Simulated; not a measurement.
Starting structure of a cell relaxation (symmetry kept):

```
Ta Al
1.0
    -1.92060    1.92060    4.27010
     1.92060   -1.92060    4.27010
     1.92060    1.92060   -4.27010
Ta Al
1 3
Direct
  0.50000 0.50000 0.00000
  0.00000 0.00000 0.00000
  0.75000 0.25000 0.50000
  0.25000 0.75000 0.50000
```

Method: DFT PBEsol, scalar-relativistic, plane waves, PAW.

Settings: cutoff 420 eV, Γ-centred mesh 16×16×16 on the computed 4-atom cell, Gaussian smearing of 0.10 eV; no spin polarisation.

**Question.** What does it relax to?

**Answer.** The volume decreases by 0.17 Å³/atom to 15.58 Å³/atom, and the energy falls by 0.8 meV/atom. Final structure:
```
CELL_PARAMETERS angstrom
-1.91456 1.91456 4.25149
1.91456 -1.91456 4.25149
1.91456 1.91456 -4.25149
ATOMIC_POSITIONS crystal
Ta 0.50000 0.50000 0.00000
Al 0.00000 0.00000 0.00000
Al 0.75000 0.25000 0.50000
Al 0.25000 0.75000 0.50000
```

Spin–orbit coupling is left out, which can shift energies with elements as heavy as these.

A run of the PBEsol cell relaxation behind this (4 atoms in its input) took 95 s of wall time on one thread of Arm Neoverse V1, with a peak memory of 0.58 GiB. The host was shared with other jobs. The program was a development build.
